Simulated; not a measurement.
# Cu interstitial in ZnS

Level of theory: DFT PBE, scalar-relativistic, plane waves, PAW. (420 eV cutoff, 2×2×2 k-mesh, shifted by half a step, Gaussian smearing of 0.01 eV, collinear spin)

Host crystal, relaxed:

```cif
data_structure
_symmetry_space_group_name_H-M 'P 1'
_symmetry_Int_Tables_number 1
_cell_length_a 3.8483
_cell_length_b 3.8483
_cell_length_c 3.8483
_cell_angle_alpha 60.000
_cell_angle_beta 60.000
_cell_angle_gamma 60.000
_cell_volume 40.30
loop_
_atom_site_label
_atom_site_type_symbol
_atom_site_fract_x
_atom_site_fract_y
_atom_site_fract_z
_atom_site_occupancy
Zn1 Zn 0.00000 0.00000 0.00000 1
S1 S 0.25000 0.25000 0.25000 1
```

Supercell of 32 atoms, rows in host cell vectors: 3 -1 -1; -1 3 -1; -1 -1 3. Atoms relax at the host's cell, keeping the symmetry that the supercell leaves at the site. The cell is small, so energies carry finite-size errors of tenths of an eV. The host's Kohn–Sham gap is 2.02 eV. Atoms are taken from and returned to the elements' standard states. Charged cells are corrected for image charges with the computed static dielectric tensor (mean 9.4) and aligned with the host's potential at far atoms (alignment terms reach 0.32 eV; the program doubts the alignment in some charges, where it is up to 0.32 eV). No band-filling term is added, and the Fermi level counts from the host's valence band top.

Starting moments were lost in some runs.

Defect: Cu interstitial at (0.500, 0.500, 0.500) of the host cell.

Problem. What is the formation energy of the neutral defect?

Solution. 3.11 eV.

Problem. Does the neutral defect carry a moment, and how do its surroundings relax?

Solution. It changes the cell's moment by 0.50 μB (a fraction, from partly filled bands). The nearest neighbours before are 4 S at 2.36 Å, 6 Zn at 2.72 Å; after relaxation the atoms near the site are 4 S at 2.45 Å, 6 Zn at 2.75 Å; the largest move is 0.11 Å.

Problem. Charges +1, 0 were computed. Which is stable where in the gap?

Solution. Among the charges computed the stable one is +1 at the valence band top and stays so across the gap. In charge 0 the extra carrier would gain by moving to a band edge of the host, so it isn't bound in the gap. In charge 0 the cell has partly filled bands: a level of the defect may be part filled, the carrier may sit in the host's bands, or levels may cross between the k points, so transitions that involve it are doubtful. Other sites of the defect weren't tried. Levels between neighbouring charges: (+1/0) 2.71 eV.

Cost: 6 of the runs behind this took 5.4 to 97 s of wall time each (median 21 s), on 1 to 10 threads of various Arm Neoverse and Intel Xeon processors (where recorded). Among them: PBE single point (32 atoms), 16 s on 4 threads; PBE relaxation (2 runs, 33 atoms), 93 to 97 s each on 4 threads. Launch command of the longest: `dft run input.yaml --threads 4 --pin off --max-ram 6144MiB --backend cpu --events-out ev --progress --plain --runs-dir out`. This isn't a like-for-like benchmark. Some machines were shared, and the program was a development build.
